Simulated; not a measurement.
## KF: from supercell energies to defect levels (K on the F site)

The calculation used DFT PBE, scalar-relativistic, plane waves, PAW. Run with 420 eV cutoff, 2×2×2 k-mesh, shifted by half a step, Gaussian smearing of 0.01 eV, collinear spin in charge -1 alone.

Host crystal, relaxed:

```
CELL_PARAMETERS angstrom
0.00000 2.71033 2.71033
2.71033 0.00000 2.71033
2.71033 2.71033 0.00000
ATOMIC_POSITIONS crystal
K 0.00000 0.00000 0.00000
F 0.50000 0.50000 0.50000
```

The K on the F site was set at (0.500, 0.500, 0.500) of the host cell, in a supercell of 32 sites (637 Å³), relaxed at fixed cell in each charge q. The host's Kohn–Sham gap is 5.96 eV and its static dielectric constant 6.5 (mean). For each charge: the supercell's free energy over the neutral one with q electrons exchanged at the valence band top, F(q) − F(0) + qE_v; the image-charge term; and the term that aligns the potential far from the defect with the host's.

| q | F(q) − F(0) + qE_v (eV) | image charge (eV) | alignment (eV) |
| --- | --- | --- | --- |
| 0 | 0.000 | 0.000 | 0.000 |
| -1 | 7.243 | 0.370 | -0.409 |
| -2 | 14.456 | 1.478 | -1.027 |

Question: Add the terms and find the levels between neighbouring charges, ε(q/q′) = [A(q′) − A(q)]/(q − q′), with and without the two corrections.

Answer: A(q): 0.000 eV for 0, 7.204 eV for -1, 14.907 eV for -2.
```json
{"level": "(0/-1)", "corrected (eV over E_v)": "7.20", "uncorrected (eV)": "7.24"}
{"level": "(-1/-2)", "corrected (eV over E_v)": "7.70", "uncorrected (eV)": "7.21"}
```

As a check, a point charge in a simple cubic cell of this volume has q²αe²/(2εL) = 0.363 q² eV (e² = 14.40 eV Å, α = 2.837, L = 8.60 Å); the shape of the real cell can change it somewhat. The term grows as q², so it pushes donor levels down and acceptor levels up. The program doubts the alignment for q = -1, so levels beside it are uncertain by about that term.

Question: Which of these charges is lowest with the Fermi level at the valence band top, at mid-gap and at the conduction band bottom?

Answer: The line A(q) + qE_F that lies lowest gives the charge: 0 at E_F = 0.00 eV, 0 at E_F = 2.98 eV, 0 at E_F = 5.96 eV. (0/-1) and (-1/-2) fall outside this Kohn–Sham gap, so the change of charge isn't reached within it; the real gap is usually wider and may hold a localised level, while a level that comes from a carrier in the host's bands only marks the band edge and moves with it. In charge -1, -2 the cell has partly filled levels, from a carrier spread over the host's bands, a defect level that the small cell broadens into a band, or a degenerate defect level that the symmetric start can't split, so the levels beside it are doubtful. In charge -1 the extra carrier may sit in the host's bands, sampled away from their edge; a term of -1.22 eV would put the level beside it at that edge (it also undoes corrections that don't apply to a spread carrier) and isn't included above. In charge -2 the extra carrier may sit in the host's bands, sampled away from their edge; a term of -2.80 eV would put the level beside it at that edge (it also undoes corrections that don't apply to a spread carrier) and isn't included above. Charges beyond those computed could lie lower near the band edges.

Question: The neutral defect forms at 10.39 eV with atoms taken from and returned to the elements. What are the formation energies at those three Fermi levels, and what share of sites would hold the defect at 1200 K with E_F at mid-gap, if the host still stood at that temperature?

Answer: E_f = E_f(0) + A(q) + qE_F = 10.39, 10.39, 10.39 eV. In the dilute limit the share is exp(−E_f/k_BT) = exp(−10.394/0.1034) = 2.2×10⁻⁴⁴, leaving out degeneracy and vibrational entropy. Both elements stand at their elemental potentials, a limit that the host or competing compounds often put out of reach. The small cell and the narrow Kohn–Sham gap leave errors of tenths of an eV or more, which change the share by orders of magnitude.

Cost: 6 of the runs behind this took 3.8 to 47 s of wall time each (median 19 s), on 1 to 4 threads of Arm Neoverse V1 (where recorded). Of these: PBE single point, 7.1 s on 4 threads; PBE relaxation (3 runs), 30 to 47 s each on 4 threads. Launch command of the longest: `dft run input.yaml --threads 4 --pin off --max-ram 6144MiB --backend cpu --events-out ev --progress --plain --runs-dir out`. The times give a sense of scale, and aren't a controlled comparison. Some machines were shared, so the times are rough. The program was a development build.
